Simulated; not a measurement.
Calculation for RbLuSe$_{2}$: DFT, PBE, PAW with the program's default frozen-core files, scalar-relativistic. This run: cell and atoms relaxed.

The cell is entry 4318778 of the Crystallography Open Database, unrelaxed.

Command: `dft run input.yaml --threads 2 --pin off --max-ram 6144MiB --backend cpu --events-out ev --progress --plain --runs-dir out` It took 27 s on 2 threads of Arm Neoverse V2, on a shared host, peak memory 0.51 GiB.

```yaml
crystal:
  lattice:
    - [2.0647, 1.1920551008, 7.8713333333]
    - [-2.0647, 1.1920551008, 7.8713333333]
    - [0.0, -2.3841102016, 7.8713333333]
  atoms:
    - { symbol: Rb, position: [0.0, 0.0, 0.0] }
    - { symbol: Lu, position: [0.5, 0.5, 0.5] }
    - { symbol: Se, position: [0.23179, 0.23179, 0.23179] }
    - { symbol: Se, position: [0.76821, 0.76821, 0.76821] }
kpoints:
  mp_grid: { grid: [7, 7, 7] }
scf:
  occupations: { method: fermi_dirac, width: 0.02 }
hamiltonian:
  xc: pbe
  pseudopotentials: { kind: paw }
output:
  forces: true
  stress: true
relax:
  f_tol: 0.005
  max_steps: 50
  cell: {}
```

Output:

```
basis.fft_grid_basis auto: the FFT boxes are laid along the combinations [[1, 0, -1], [0, 1, -1], [0, 0, 1]] of the cell's own vectors, 4.129, 4.129 and 8.224 Å long. The dense box has 30×30×60 points. Along the cell's own vectors, as sized, it would have 60×60×60, 4.00 times as many. Of the 12 symmetry operations that the crystal satisfies within crystal.symmetry.tolerance (time reversal apart; of a slab, those that keep its plane) the dense box along the cell's own vectors carries 12, and the one as laid loses 8 of those. basis.fft_grid_basis: typed keeps the cell's own vectors: state it where this run's energies or levels are differenced outside the engine with another run's, or held beside a run that keeps those vectors.
Engine: dft
Pseudopotentials: kind: paw
Pseudopotential: Rb, paw, valence charge 9, recommended cutoff 420 eV (normal), Rb.paw
Pseudopotential: Lu, paw, valence charge 25, recommended cutoff 420 eV (normal), Lu.paw
Pseudopotential: Se, paw, valence charge 16, recommended cutoff 420 eV (normal), Se.paw
Functional definition: PBE
  parameter kappa = 0.804
  parameter beta = 0.06672455060314922
  exchange = pbe_x(kappa = kappa, mu = beta*pi^2/3)
  correlation = pbe_c(beta = beta)
Crystal: 4 atoms, lattice volume = 116.239 Å³
Basis set: ecut = 420 eV, 2253 PW (Γ), FFT grids on a1−a3, a2−a3, a3, exchange–correlation on 60×60×120 points (8 copies of the dense FFT grid, shifted against one another)
Bands: 40, of which v1, the nominal top of the filled ones, is band 33 counted from 1 (32 counted from 0)
Symmetry: 12 space group operations
Space group: R-3m (ITA 166), of the structure as read, at distance tolerance 4.9e-5 Å
k-points: 44 of 343
Non-local potential: Rb, projectors of the file, l = 0: 3, l = 1: 2, l = 2: 2
Non-local potential: Lu, projectors of the file, l = 0: 3, l = 1: 2, l = 2: 2, l = 3: 3
Non-local potential: Se, projectors of the file, l = 0: 2, l = 1: 2, l = 2: 3, l = 3: 1
PAW form: soft (Blöchl's): semilocal exchange-correlation on the pseudo side does not see the compensation charge
PAW one-centre angular grid: Rb, 110 points (default); XC on 64 Gauss nodes
PAW one-centre angular grid: Lu, 590 points (default); XC on 64 Gauss nodes
PAW one-centre angular grid: Se, 590 points (default); XC on 64 Gauss nodes
Initial density: superposition of atomic densities (neutral atoms: chi_scale 0, normalization atom), corrected by the library's trained network
Initial wavefunctions: pseudopotential atomic-orbital guess
Functional: x = pbe(κ = 0.804, μ = 0.2195149727645171), c = pbe(β = 0.06672455060314922)
SCF iter   1: F=—  HF=-28944.646350 eV  |F-HF|=—  |Δ(HF+E_count)|=         —  Δρ=8.52e-4  dr2=1.19e-3  ethr=1.77e-3  ⟨swp⟩=7.1  Hψ=8100  notcnv=0  defer=1
preconditioner: auto → Resta (q_TF=auto, 2.483 Å⁻¹)  ε∞=5.3  [insulator: Δε(μ)=1.942 eV  Ē_g=9.943 eV  σ=0.020 eV  W_gap=1.00  n_scr=30 (ndim 8)  ℏωp=20.7 eV  f_vac=0.094  D(μ)=0.00/eV (n_scr^D=0)  ε∞_Penn≈5.3]
SCF iter   2: F=—  HF=-28944.643944 eV  |F-HF|=—  |Δ(HF+E_count)|=   2.41e-3  Δρ=4.78e-4  dr2=3.08e-4  ethr=1.80e-6  ⟨swp⟩=3.9  Hψ=5630  notcnv=0  defer=97
SCF iter   3: F=—  HF=-28944.643814 eV  |F-HF|=—  |Δ(HF+E_count)|=   1.29e-4  Δρ=3.16e-4  dr2=1.62e-4  ethr=4.66e-7  ⟨swp⟩=3.0  Hψ=3466  notcnv=0  defer=97
SCF iter   4: F=—  HF=-28944.643816 eV  |F-HF|=—  |Δ(HF+E_count)|=   1.68e-6  Δρ=1.43e-4  dr2=3.25e-5  ethr=2.45e-7  ⟨swp⟩=2.0  Hψ=2705  notcnv=0  defer=97
SCF iter   5: F=—  HF=-28944.643814 eV  |F-HF|=—  |Δ(HF+E_count)|=   1.88e-6  Δρ=5.69e-5  dr2=4.15e-6  ethr=4.92e-8  ⟨swp⟩=2.0  Hψ=3021  notcnv=0  defer=97
SCF iter   6: F=—  HF=-28944.643815 eV  |F-HF|=—  |Δ(HF+E_count)|=   7.31e-7  Δρ=1.47e-5  dr2=1.96e-7  ethr=6.28e-9  ⟨swp⟩=2.6  Hψ=3525  notcnv=0  defer=97
SCF iter   7: F=-28944.643815 eV  HF=-28944.643815 eV  |F-HF|=4.54e-8  |Δ(HF+E_count)|=   1.98e-8  Δρ=5.08e-6  dr2=3.42e-8  ethr=1.52e-10  ⟨swp⟩=7.0  Hψ=10015  notcnv=0
SCF 1 converged in 7 iterations: F = -28944.643815 eV  dr2 = 3.42e-8
  greatest PAW one-centre occupation: 1.000 electrons in one spin orbital (limit 2), on the Se atom at site 3 (counted from 0), in its partial waves of l = 2
relax step   1: F+E_penalty+E_count = -28944.64381479 eV  Δ(F+E_penalty+E_count) = +0.000e0 eV  max|allowed force component| = 2.217e-2 eV/Å  Δτ_max = 0.0000 Å  P = +1.262 GPa  Ω = 116.239 Å³  (7 SCF iters, dr2 threshold 1.00e-7 eV, accepted)
Crystal: 4 atoms, lattice volume = 120.182 Å³
Basis set: ecut = 420 eV, 2301 PW (Γ), FFT grids on a1−a3, a2−a3, a3, exchange–correlation on 60×60×120 points (8 copies of the dense FFT grid, shifted against one another)
Initial density: handed on by an earlier stage of this run
Initial wavefunctions: those handed on with the density
iter 1 solved again at ethr=2.30e-5 eV; its pass at ethr=3.10e-3 eV (dr2=1.52e-2 eV) is discarded
SCF iter   1: F=—  HF=-28944.662140 eV  |F-HF|=—  |Δ(HF+E_count)|=         —  Δρ=2.36e-3  dr2=1.46e-2  ethr=2.30e-5  ⟨swp⟩=2.8  Hψ=10774  notcnv=0
preconditioner: auto → Resta (q_TF=auto, 2.469 Å⁻¹)  ε∞=5.2  [insulator: Δε(μ)=2.091 eV  Ē_g=9.869 eV  σ=0.020 eV  W_gap=1.00  n_scr=30 (ndim 8)  ℏωp=20.3 eV  f_vac=0.103  D(μ)=0.00/eV (n_scr^D=0)  ε∞_Penn≈5.2]
SCF iter   2: F=—  HF=-28944.658384 eV  |F-HF|=—  |Δ(HF+E_count)|=   3.76e-3  Δρ=1.02e-3  dr2=1.99e-3  ethr=2.21e-5  ⟨swp⟩=4.0  Hψ=3173  notcnv=0
SCF iter   3: F=—  HF=-28944.658039 eV  |F-HF|=—  |Δ(HF+E_count)|=   3.45e-4  Δρ=3.77e-4  dr2=2.39e-4  ethr=3.01e-6  ⟨swp⟩=3.3  Hψ=4429  notcnv=0
SCF iter   4: F=—  HF=-28944.657812 eV  |F-HF|=—  |Δ(HF+E_count)|=   2.27e-4  Δρ=3.25e-4  dr2=1.28e-4  ethr=3.62e-7  ⟨swp⟩=3.0  Hψ=3673  notcnv=0
SCF iter   5: F=—  HF=-28944.657848 eV  |F-HF|=—  |Δ(HF+E_count)|=   3.58e-5  Δρ=1.08e-4  dr2=2.18e-5  ethr=1.93e-7  ⟨swp⟩=2.1  Hψ=3248  notcnv=0
SCF iter   6: F=—  HF=-28944.657838 eV  |F-HF|=—  |Δ(HF+E_count)|=   9.96e-6  Δρ=3.36e-5  dr2=1.83e-6  ethr=3.30e-8  ⟨swp⟩=3.0  Hψ=3841  notcnv=0
SCF iter   7: F=-28944.657840 eV  HF=-28944.657840 eV  |F-HF|=4.77e-8  |Δ(HF+E_count)|=   1.72e-6  Δρ=1.34e-5  dr2=2.87e-7  ethr=6.06e-10  ⟨swp⟩=6.7  Hψ=9575  notcnv=0
SCF 2 converged in 7 iterations: F = -28944.657840 eV  dr2 = 2.87e-7
relax step   2: F+E_penalty+E_count = -28944.65783982 eV  Δ(F+E_penalty+E_count) = -1.403e-2 eV  max|allowed force component| = 8.153e-2 eV/Å  Δτ_max = 0.0122 Å  P = -0.156 GPa  Ω = 120.182 Å³  energy of the carried Pulay correction = -4.101e-4 eV  (7 SCF iters, dr2 threshold 4.00e-7 eV, accepted)
Crystal: 4 atoms, lattice volume = 120.205 Å³
iter 1 solved again at ethr=4.15e-6 eV; its pass at ethr=3.10e-3 eV (dr2=2.74e-3 eV) is discarded
[... lines left out ...]
preconditioner: auto → Resta (q_TF=auto, 2.469 Å⁻¹)  ε∞=5.2  [insulator: Δε(μ)=2.035 eV  Ē_g=9.893 eV  σ=0.020 eV  W_gap=1.00  n_scr=30 (ndim 8)  ℏωp=20.3 eV  f_vac=0.102  D(μ)=0.00/eV (n_scr^D=0)  ε∞_Penn≈5.2]
SCF iter   2: F=—  HF=-28944.657411 eV  |F-HF|=—  |Δ(HF+E_count)|=   5.13e-3  Δρ=2.22e-4  dr2=1.48e-6  ethr=1.30e-8  ⟨swp⟩=2.0  Hψ=2959  notcnv=0
SCF iter   3: F=—  HF=-28944.659003 eV  |F-HF|=—  |Δ(HF+E_count)|=   1.59e-3  Δρ=8.52e-5  dr2=4.65e-7  ethr=2.24e-9  ⟨swp⟩=2.5  Hψ=3553  notcnv=0
SCF iter   4: F=—  HF=-28944.659251 eV  |F-HF|=—  |Δ(HF+E_count)|=   2.49e-4  Δρ=2.60e-5  dr2=1.12e-7  ethr=7.05e-10  ⟨swp⟩=3.0  Hψ=3465  notcnv=0
SCF iter   5: F=—  HF=-28944.659272 eV  |F-HF|=—  |Δ(HF+E_count)|=   2.07e-5  Δρ=9.63e-6  dr2=3.58e-8  ethr=1.70e-10  ⟨swp⟩=2.4  Hψ=3320  notcnv=0
SCF iter   6: F=—  HF=-28944.659275 eV  |F-HF|=—  |Δ(HF+E_count)|=   3.05e-6  Δρ=2.23e-6  dr2=7.81e-9  ethr=5.42e-11  ⟨swp⟩=2.8  Hψ=3379  notcnv=0
SCF iter   7: F=—  HF=-28944.659275 eV  |F-HF|=—  |Δ(HF+E_count)|=   1.19e-7  Δρ=4.55e-7  dr2=5.30e-10  ethr=1.18e-11  ⟨swp⟩=2.0  Hψ=2631  notcnv=0
SCF iter   8: F=—  HF=-28944.659275 eV  |F-HF|=—  |Δ(HF+E_count)|=   2.00e-9  Δρ=1.11e-7  dr2=3.47e-11  ethr=1.00e-12  ⟨swp⟩=6.0  Hψ=11895  notcnv=0
SCF iter   9: F=-28944.659275 eV  HF=-28944.659275 eV  |F-HF|=3.64e-12  |Δ(HF+E_count)|=  3.27e-11  Δρ=3.36e-8  dr2=2.48e-12  ethr=1.00e-12  ⟨swp⟩=6.1  Hψ=8394  notcnv=0
SCF 5 converged in 9 iterations: F = -28944.659275 eV  dr2 = 2.48e-12
relax step   5: F+E_penalty+E_count = -28944.65927533 eV  Δ(F+E_penalty+E_count) = -4.251e-4 eV  max|allowed force component| = 1.710e-4 eV/Å  Δτ_max = 0.0000 Å  P = +0.004 GPa  Ω = 120.106 Å³  stress off target by 8.25e-3 GPa  SCF on the basis re-selected at this cell (its energy is not comparable with the rows above)  (9 SCF iters)
basis re-selected at this cell: Δ(F+E_penalty+E_count) = -4.251e-4 eV, ΔP = +0.002 GPa vs the last step (what re-selecting the basis moved, of the pressure what is left beyond the Pulay correction that the steps carried, after the strain that the cell walked since its last selection, with what the two solves' SCF thresholds leave and, on support functions, any second-order correction that the steps lacked; it is no measure of the basis error at this ecutwfc). This SCF's stress stands 8.25e-3 GPa from its target on what of the cell is left free (relax.cell.stress_tol is 5.00e-2 GPa) and its largest allowed force component is 1.71e-4 eV/Å (relax.f_tol is 5.00e-3 eV/Å): within both
SCF converged after 9 iterations
Free energy (F): -28944.659275 eV
Harris-Foulkes:  -28944.659275 eV  (|F-HF|=3.64e-12)
Internal energy: -28944.659275 eV  (E = F + TS)
E sigma→0 (E₀):  -28944.659275 eV
Fermi energy:    8.603881 eV
--- Per-component energies (eV) ---
  E_band       = -930.977935
  E_kinetic    = 849.145889
  E_local      = -15411.248863  (includes V_loc(G=0)·N_el)
  E_nonlocal   = -443.659317
  E_hartree    = 6956.042431
  E_xc         = -559.497734
  E_vxc        = -594.597750  (∫ρ·V_xc dr)
  E_paw        = -13813.087851  (= ΣΔE_a)
  E_vpaw       = 757.298470  (= ΣTr[D̂ρ^β])
  E_aug_tail   = -0.001160  (compensation charges beyond the density's cutoff)
  E_ewald      = -6522.352671
  E_smearing   = -0.000000  (= −TS)
  E_closure    = 0.000000  (closes the sum)
  Σ components = -28944.659275   (vs F -28944.659275, Δ=0.00e0)
--- Forces (eV/Å), atoms counted from 1 ---
  atom   1  Rb    -0.00000000     0.00000000    -0.00000000
  atom   2  Lu     0.00000000    -0.00000000    -0.00000000
  atom   3  Se     0.00000000    -0.00000000     0.00017098
  atom   4  Se    -0.00000000    -0.00000000    -0.00017098
  max |Σ_I F_I| component: 5.78e-19 eV/Å
--- Stress (GPa, compression-positive) ---
        0.001922       0.000000      -0.000000
        0.000000       0.001922      -0.000000
       -0.000000      -0.000000       0.008247
  P = ⅓ Tr σ = 0.0040 GPa (0.040 kbar)
--- Relaxed structure (4 steps of the walk, 4 accepted, 1 SCFs on fresh bases) ---
  F+E_penalty+E_count = -28944.65927533 eV   max|allowed force component| = 1.710e-4 eV/Å   (the final SCF, on the basis selected at the relaxed cell)
  cell:  # Å, volume = 120.1065 Å³
    - [2.0847375768977896, 1.2036238012116673, 7.977613667423967]
    - [-2.0847375768977896, 1.2036238012116673, 7.977613667423967]
    - [-1.3217472778480591e-33, -2.4072476024233334, 7.977613667423967]
  atoms:
    - { symbol: Rb, position: [9.18270663581007e-20, 9.182706635810067e-20, 9.182706635810075e-20] }
    - { symbol: Lu, position: [0.5, 0.5, 0.5] }
    - { symbol: Se, position: [0.23082506592106192, 0.23082506592106192, 0.2308250659210619] }
    - { symbol: Se, position: [0.769174934078938, 0.769174934078938, 0.7691749340789379] }
```

Next run, as changes to the input before:

```diff
   lattice:
-    - [2.0647, 1.1920551008, 7.8713333333]
-    - [-2.0647, 1.1920551008, 7.8713333333]
-    - [0.0, -2.3841102016, 7.8713333333]
+    - [2.0847375769, 1.2036238012, 7.9776136674]
+    - [-2.0847375769, 1.2036238012, 7.9776136674]
+    - [0.0, -2.4072476024, 7.9776136674]
   atoms:
-    - { symbol: Se, position: [0.23179, 0.23179, 0.23179] }
-    - { symbol: Se, position: [0.76821, 0.76821, 0.76821] }
+    - { symbol: Se, position: [0.2308250659, 0.2308250659, 0.2308250659] }
+    - { symbol: Se, position: [0.7691749341, 0.7691749341, 0.7691749341] }
 kpoints:
   stress: true
-relax:
-  f_tol: 0.005
-  max_steps: 50
-  cell: {}
+  eigenvalues: true
+  populations: true
```

Command: `dft run input.yaml --threads 2 --pin off --max-ram 6144MiB --backend cpu --events-out ev --progress --plain --runs-dir out` It took 6.9 s on 2 threads of Arm Neoverse V2, on a shared host, peak memory 0.5 GiB.

Results part of the output:

```
SCF 1 converged in 7 iterations: F = -28944.659275 eV  dr2 = 6.44e-8
  greatest PAW one-centre occupation: 1.000 electrons in one spin orbital (limit 2), on the Se atom at site 3 (counted from 0), in its partial waves of l = 2
SCF converged after 7 iterations
Free energy (F): -28944.659275 eV
Harris-Foulkes:  -28944.659275 eV  (|F-HF|=2.47e-8)
Internal energy: -28944.659275 eV  (E = F + TS)
E sigma→0 (E₀):  -28944.659275 eV
Fermi energy:    8.603992 eV
--- Per-component energies (eV) ---
  E_band       = -930.975729
  E_kinetic    = 849.144721
  E_local      = -15411.250671  (includes V_loc(G=0)·N_el)
  E_nonlocal   = -443.671040
  E_hartree    = 6956.044548
  E_xc         = -559.497577
  E_vxc        = -594.597545  (∫ρ·V_xc dr)
  E_paw        = -13813.075426  (= ΣΔE_a)
  E_vpaw       = 757.306523  (= ΣTr[D̂ρ^β])
  E_aug_tail   = -0.001160  (compensation charges beyond the density's cutoff)
  E_ewald      = -6522.352670
  E_smearing   = -0.000000  (= −TS)
  E_closure    = -0.000000  (closes the sum)
  Σ components = -28944.659275   (vs F -28944.659275, Δ=0.00e0)
--- Forces (eV/Å), atoms counted from 1 ---
  atom   1  Rb     0.00000000     0.00000000     0.00000000
  atom   2  Lu     0.00000000    -0.00000000    -0.00000000
  atom   3  Se     0.00000000    -0.00000000     0.00018395
  atom   4  Se    -0.00000000     0.00000000    -0.00018395
  max |Σ_I F_I| component: 7.23e-20 eV/Å
--- Stress (GPa, compression-positive) ---
        0.001914       0.000000      -0.000000
        0.000000       0.001914      -0.000000
       -0.000000      -0.000000       0.008232
  P = ⅓ Tr σ = 0.0040 GPa (0.040 kbar)
--- Band table (eV; the first three rows and the last of 44) ---
  k-point 0: bands = ["-48.0156", "-38.4268", "-38.4268", "-38.4267", "-38.4267", "-38.4223", "-38.4223", "-38.4221", "-38.4221", "-38.4210", "-38.4209", "-18.8256", "-18.7181", "-18.6455", "-18.6455", "-4.4239", "-4.0586", "-2.8008", "-2.8008", "-2.4867", "3.2469", "3.2469", "3.2608", "3.2620", "3.2762", "3.2762", "3.2991", "4.2917", "5.9865", "5.9865", "7.2499", "7.5933", "7.5933", "10.1406", "10.6815", "10.8560", "10.8560", "12.4555", "12.7966", "12.7966"]
  k-point 1: bands = ["-48.0154", "-38.4268", "-38.4268", "-38.4267", "-38.4267", "-38.4223", "-38.4223", "-38.4221", "-38.4221", "-38.4209", "-38.4209", "-18.8190", "-18.7152", "-18.6588", "-18.6484", "-4.3326", "-4.0069", "-2.8673", "-2.8209", "-2.5386", "3.2471", "3.2508", "3.2615", "3.2655", "3.2707", "3.2758", "3.2935", "4.4996", "5.7099", "6.0375", "6.6567", "7.2708", "7.3301", "10.5787", "10.6627", "11.2444", "11.4803", "12.2022", "12.8980", "13.2780"]
  k-point 2: bands = ["-48.0149", "-38.4268", "-38.4267", "-38.4267", "-38.4267", "-38.4223", "-38.4223", "-38.4221", "-38.4220", "-38.4209", "-38.4209", "-18.8042", "-18.7089", "-18.6883", "-18.6549", "-4.1196", "-3.9069", "-2.9798", "-2.8654", "-2.6528", "3.2543", "3.2569", "3.2581", "3.2659", "3.2752", "3.2764", "3.2831", "4.7024", "5.2911", "5.7346", "6.1377", "6.8869", "7.0064", "10.1926", "11.4632", "11.8989", "12.0023", "12.6803", "12.9950", "13.2905"]
  k-point 43: bands = ["-48.0154", "-38.4268", "-38.4268", "-38.4267", "-38.4267", "-38.4223", "-38.4223", "-38.4221", "-38.4221", "-38.4209", "-38.4209", "-18.8198", "-18.7143", "-18.6588", "-18.6484", "-4.4817", "-3.7627", "-2.8418", "-2.8209", "-2.6748", "3.2470", "3.2506", "3.2572", "3.2642", "3.2714", "3.2757", "3.2935", "4.7559", "5.4922", "6.0616", "6.7948", "6.8994", "7.2828", "10.4521", "11.2539", "11.2982", "11.6402", "12.3495", "12.8407", "13.1420"]
--- Löwdin populations: 4 sites ---
  site symbol       q [e]
     0     Rb      8.2546
     1     Lu     24.3455
     2     Se     16.6311
     3     Se     16.6311
  spilling = 0.002088 (of n_electrons = 66.000000)
```

Next run (spin-orbit coupling on), as changes to the input before:

```diff
   mp_grid: { grid: [7, 7, 7] }
+  band_path:
+    path:
+      - [0.0, 0.0, 0.0]
+      - [0.5, 0.5, 0.5]
+      - [0.8181577891, 0.1818422109, 0.5]
+      - [0.5, -0.1818422109, 0.1818422109]
+      - [0.5, 0.0, 0.0]
+      - [0.0, 0.0, 0.0]
+      - [0.3409211054, -0.3409211054, 0.0]
+      - [0.6590788946, 0.0, 0.3409211054]
+      - [0.5, 0.0, 0.5]
+    npoints: 8
 scf:
   xc: pbe
-  pseudopotentials: { kind: paw }
+  pseudopotentials: { kind: paw_fr }
 output:
   eigenvalues: true
-  populations: true
+  write_density: true
+  write_potential: true
+  elf: true
+  volumetric_format: npy
+magnetization:
+  noncollinear: true
+  spin_orbit: true
```

Results part of the output:

```
SCF 1 converged in 11 iterations: F = -28962.636575 eV  dr2 = 1.22e-8
  Residual-converged pass: ⟨swp⟩=3.0  Hψ=3036  notcnv=0  max |occ|·‖R‖ = 7.1e-9 eV (tolerance 1.0e-8 eV)  dr2=1.22e-8  dr2_m=0.00e0 (ungated)  dr2_onsite=3.51e-8  max |Δocc| = 0.0e0
  greatest PAW one-centre occupation: 0.999 electrons in one spin orbital (limit 2), on the Se atom at site 3 (counted from 0), in its partial waves of l = 2
NSCF: frozen V_eff on 65 k-points
[... lines left out ...]
  k-point 0: bands = ["-47.9149", "-47.9149", "-38.9522", "-38.9522", "-38.9522", "-38.9522", "-38.9507", "-38.9507", "-38.9506", "-38.9506", "-38.0596", "-38.0596", "-38.0595", "-38.0595", "-38.0588", "-38.0588", "-38.0586", "-38.0586", "-38.0559", "-38.0559", "-38.0558", "-38.0558", "-23.6041", "-23.6041", "-18.8212", "-18.8212", "-16.7738", "-16.7738", "-16.7154", "-16.7154", "-4.4209", "-4.4209", "-4.0981", "-4.0981", "-3.2483", "-3.2483", "-2.5153", "-2.5153", "-2.3199", "-2.3199", "2.5111", "2.5111", "2.5181", "2.5181", "2.5277", "2.5277", "3.9998", "3.9998", "4.0319", "4.0319", "4.0356", "4.0356", "4.0482", "4.0482", "4.2838", "4.2838", "5.9098", "5.9098", "6.0632", "6.0632", "7.1277", "7.1277", "7.5574", "7.5574", "7.7515", "7.7515", "10.1404", "10.1404", "10.6393", "10.6393", "10.8519", "10.8519", "10.9098", "10.9098", "12.4293", "12.4293", "12.8029", "12.8029", "12.8102", "12.8102"]
  k-point 1: bands = ["-47.9146", "-47.9146", "-38.9522", "-38.9522", "-38.9522", "-38.9522", "-38.9507", "-38.9507", "-38.9506", "-38.9506", "-38.0596", "-38.0596", "-38.0595", "-38.0595", "-38.0588", "-38.0588", "-38.0586", "-38.0586", "-38.0559", "-38.0559", "-38.0558", "-38.0558", "-23.6062", "-23.6062", "-18.8146", "-18.8146", "-16.7751", "-16.7751", "-16.7263", "-16.7263", "-4.3321", "-4.3321", "-4.0464", "-4.0464", "-3.2873", "-3.2873", "-2.5636", "-2.5636", "-2.3688", "-2.3688", "2.5121", "2.5121", "2.5171", "2.5171", "2.5275", "2.5275", "4.0012", "4.0012", "4.0234", "4.0234", "4.0348", "4.0348", "4.0459", "4.0459", "4.4970", "4.4970", "5.6959", "5.6959", "6.0489", "6.0489", "6.6101", "6.6101", "7.2096", "7.2096", "7.4384", "7.4384", "10.5665", "10.5665", "10.6667", "10.6667", "11.2296", "11.2296", "11.5052", "11.5052", "12.2061", "12.2061", "12.9082", "12.9082", "13.2748", "13.2748"]
  k-point 2: bands = ["-47.9141", "-47.9141", "-38.9522", "-38.9522", "-38.9521", "-38.9521", "-38.9507", "-38.9507", "-38.9506", "-38.9506", "-38.0595", "-38.0595", "-38.0594", "-38.0594", "-38.0588", "-38.0588", "-38.0586", "-38.0586", "-38.0559", "-38.0559", "-38.0558", "-38.0558", "-23.6109", "-23.6109", "-18.7997", "-18.7997", "-16.7828", "-16.7828", "-16.7456", "-16.7456", "-4.1331", "-4.1331", "-3.9410", "-3.9410", "-3.3564", "-3.3564", "-2.6582", "-2.6582", "-2.4680", "-2.4680", "2.5133", "2.5133", "2.5182", "2.5182", "2.5277", "2.5277", "4.0054", "4.0054", "4.0155", "4.0155", "4.0361", "4.0361", "4.0448", "4.0448", "4.7083", "4.7083", "5.2802", "5.2802", "5.7219", "5.7219", "6.1435", "6.1435", "6.8163", "6.8163", "7.0858", "7.0858", "10.1931", "10.1931", "11.4500", "11.4500", "11.8712", "11.8712", "12.0373", "12.0373", "12.6756", "12.6756", "13.0114", "13.0114", "13.3026", "13.3026"]
  k-point 43: bands = ["-47.9146", "-47.9146", "-38.9522", "-38.9522", "-38.9522", "-38.9522", "-38.9507", "-38.9507", "-38.9506", "-38.9506", "-38.0596", "-38.0596", "-38.0595", "-38.0595", "-38.0588", "-38.0588", "-38.0586", "-38.0586", "-38.0559", "-38.0559", "-38.0558", "-38.0558", "-23.6062", "-23.6062", "-18.8146", "-18.8146", "-16.7750", "-16.7750", "-16.7263", "-16.7263", "-4.4924", "-4.4924", "-3.7733", "-3.7733", "-3.3345", "-3.3345", "-2.5544", "-2.5544", "-2.4592", "-2.4592", "2.5123", "2.5123", "2.5163", "2.5163", "2.5265", "2.5265", "3.9972", "3.9972", "4.0262", "4.0262", "4.0338", "4.0338", "4.0442", "4.0442", "4.7495", "4.7495", "5.4865", "5.4865", "6.0655", "6.0655", "6.7020", "6.7020", "6.9460", "6.9460", "7.3317", "7.3317", "10.4498", "10.4498", "11.1989", "11.1989", "11.3305", "11.3305", "11.6733", "11.6733", "12.3467", "12.3467", "12.8452", "12.8452", "13.1527", "13.1527"]
```
